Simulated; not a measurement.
# SnAu: how the energy converges with the cutoff

SnAu, P1, a = 4.296 Å, b = 4.283 Å, c = 5.539 Å, α, β, γ = 89.9°, 89.7°, 120.4°. The program: r2SCAN, PAW, cutoff varied, Γ-centred 8×8×6 mesh on 4 atoms, Gaussian smearing 0.10 eV; no spin polarisation. Single points at one geometry with displaced atoms, the cutoff alone changed; ΔE is the energy at zero smearing over the run at 600 eV. The runs up to 350 eV lie under the cutoff recommended for these PAW datasets.

| cutoff (eV) | ΔE (meV/atom) |
| --- | --- |
| 200 | ? |
| 250 | 978.96 |
| 300 | 86.57 |
| 350 | 9.82 |
| 500 | 0.67 |

**Question.** Assume ΔE falls exponentially with the cutoff, fit y = ln ΔE against x, the cutoff in eV, to the other rows, and predict the missing value.

**Answer.** y = 6.886, 4.461, 2.284, -0.400. Means x = 350.0, y = 3.3077; Σ(Δx)² = 35000, ΣΔxΔy = -971.7; the slope is their ratio. y = 13.02 − 0.02776 x, a factor of ten per 83 eV. At 200 eV this gives ΔE = 1751.10 meV/atom. The run gave 7593.37, a ratio of 0.23. Between neighbouring rows the decay runs from a factor of ten per 47 eV to one per 129 eV, so one exponential is only a rough guide. The fast fall gives way to a slow tail, so a fit to low cutoffs promises convergence too early.

6 further runs of this set didn't finish or converge.

Cost: 6 runs of about 8.7 core-minutes in all, on Intel Xeon Platinum 8259CL (Skylake/Cascade Lake) (shared hosts).